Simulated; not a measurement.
## Field gradients of BaTiO3 with a Ba vacancy from run to run

Cell of run 1: a supercell of BaTiO3 (cubic perovskite type, Pm-3m) built from a measured structure from the Crystallography Open Database (COD), with all atoms left at the host's positions.

Space group Im-3m (No. 229); a = 8.0120 Å.

| site | Wyckoff | site symmetry | x | y | z |
| --- | --- | --- | --- | --- | --- |
| Ba | 6b | 4/mm.m | 0.5000 | 0.5000 | 0.0000 |
| Ti | 8c | .-3m | 0.2500 | 0.2500 | 0.2500 |
| O | 24h | m.m2 | 0.5000 | 0.2500 | 0.2500 |

One atom of each set is listed; the run and its k-mesh use a cell of 19 atoms with edges of 6.94, 6.94, 6.94 Å.

Relaxed positions (PBE, cell held):

Ba (0.5000, 0.5000, 0.0000)
Ti (0.2500, 0.2500, 0.2500)
O (0.5000, 0.2456, 0.2456)

All runs are DFT with the program (plane waves and PAW, scalar-relativistic unless spin–orbit coupling is named, Γ-centred meshes, Fermi–Dirac smearing where given) in this cell, at cell charge -2.

Run 1: PBE, atoms at the host's positions; 420 eV, 3×3×3 k-points, smearing 0.01 eV.
Run 2: PBE, atoms relaxed; 420 eV, 3×3×3 k-points, smearing 0.01 eV.
Run 3: r2SCAN, at the relaxed atoms; 500 eV, 3×3×3 k-points, smearing 0.01 eV.

```csv
run,Ba V_zz (η),Ti V_zz (η),O V_zz (η)
1,-2.13 (0.00),-0.083 (0.00),2.84 (0.49)
```

The results of the other runs, out of order. V_zz in 10²¹ V/m².

```json
{"result": "A", "Ba V_zz (η)": "1.15 (0.00)", "Ti V_zz (η)": "0.88 (0.00)", "O V_zz (η)": "3.31 (0.30)"}
{"result": "B", "Ba V_zz (η)": "1.19 (0.00)", "Ti V_zz (η)": "0.96 (0.00)", "O V_zz (η)": "2.92 (0.37)"}
```

**Question.** Which result belongs to which run?

**Answer.** A is run 3, B is run 2. Taken one at a time, the positions of the atoms (as given or relaxed) move the tensors on these sites by up to 3.32 (largest principal value of the change, on Ba), the functional (r2SCAN with its higher cutoff) by 0.38 (O).

The defect repeats with the cell of 19 atoms, so it feels its images: sites between two images don't show the values beside a lone defect, and zeros or small values of η there can come from the images' arrangement. O carries a gradient in the pure host already, so the values there aren't the defect's effect alone. This high-symmetry form of BaTiO3 is unstable when cold, to polar off-centring of Ti. The symmetry of the cell holds that distortion back, wholly or in part, and it would change the field gradients, the more the larger the distortion. A uniform background compensates the cell's charge. Without spin–orbit coupling (the program notes it for Ba) the gradients can shift by some per cent, and by up to a factor of two, as the program warns. In run 1 the atoms aren't at the calculated equilibrium (largest force 0.55 eV/Å).

Run times: 3 timed runs behind this (inputs of 19 atoms) took 13 to 24 s of wall time each, on one thread of Arm Neoverse V2. Launch command: `dft run input.yaml --threads 1 --pin off --max-ram 3072MiB --backend cpu --events-out ev --progress --plain --runs-dir out`. The machines were shared with other jobs. The program was a development build.
